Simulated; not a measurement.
A generator proposed this cell of Cr₂C.

```cif
data_structure
_symmetry_space_group_name_H-M 'P 1'
_symmetry_Int_Tables_number 1
_cell_length_a 3.3995
_cell_length_b 3.3995
_cell_length_c 4.0160
_cell_angle_alpha 90.000
_cell_angle_beta 90.000
_cell_angle_gamma 120.000
_cell_volume 40.19
loop_
_atom_site_label
_atom_site_type_symbol
_atom_site_fract_x
_atom_site_fract_y
_atom_site_fract_z
_atom_site_occupancy
Cr1 Cr 0.66667 0.33333 0.50000 1
Cr2 Cr 0.00000 0.00000 0.00000 1
C1 C 0.66667 0.33333 0.00000 1
```

Level of theory: DFT PBE, scalar-relativistic, plane waves, PAW. Settings: cutoff 420 eV, Γ-centred mesh 6×6×4 on the computed 3-atom cell, Gaussian smearing of 0.10 eV; collinear spin from starting moments 3.0 3.0 0.0 μB.

The zero of energy is the elements' standard structures at the same level; no fitted shifts are applied.

Task: How far from equilibrium is it?

Result: The pressure is -13.4 GPa (the mean over three directions, positive in compression), the largest force is 0.00 eV/Å (symmetry fixes the atoms), and the energy is +0.52 eV/atom against the elements. The shortest distance is 1.96 Å.

Task: How much does it gain on relaxing, and where does it end?

Result: Relaxing gains about 0.11 eV/atom (the start's value is from the coarse mesh, so the gain is rough) in 10 ionic steps and ends at +0.41 eV/atom on the finer mesh. The symmetry stays P-6m2 (No. 187). The volume per atom shrinks by 14.2 %, from 13.4 to 11.5 Å³. The shortest distance goes from 1.96 Å (Cr–C) to 1.84 Å (Cr–C). Conventional cell: a = 3.187 Å, c = 3.922 Å. Cr on its first site is surrounded by 2 C at 1.96 Å and 6 Cr at 2.69 Å; Cr on its second site has 3 C at 1.84 Å and 6 Cr at 2.69 Å; C has 3 Cr at 1.84 Å and 2 Cr at 1.96 Å.

The last run used an 18×18×12 mesh (in the run's order of axes) for its 3-atom cell and Gaussian smearing of 0.10 eV. The reference form of C is held partly by dispersion forces, which this level lacks. Trial moments died out on the coarse mesh, so the last step has no spin; another magnetic start might hold. The relaxation can't lower the symmetry of the start. A structure relaxed within its symmetry needn't be a true minimum. Another cell of Cr2C relaxed alike, in P-3m1 (a Materials Project cell), lies 0.47 eV/atom lower, so this cell isn't the stable form at this level.

Wall times with 3 atoms in the input, where recorded: PBE single point, 17 s; PBE cell relaxation (3 runs), 70 s to 2.6 min each. They ran on one thread of AMD EPYC (Zen 3). Launch command: `dft run input.yaml --threads 1 --pin off --max-ram 2560MiB --backend cpu --events-out ev --progress --plain --runs-dir out`. Each time covers all that its run computed. The hosts were shared, so the times are rough. The program was a development build.
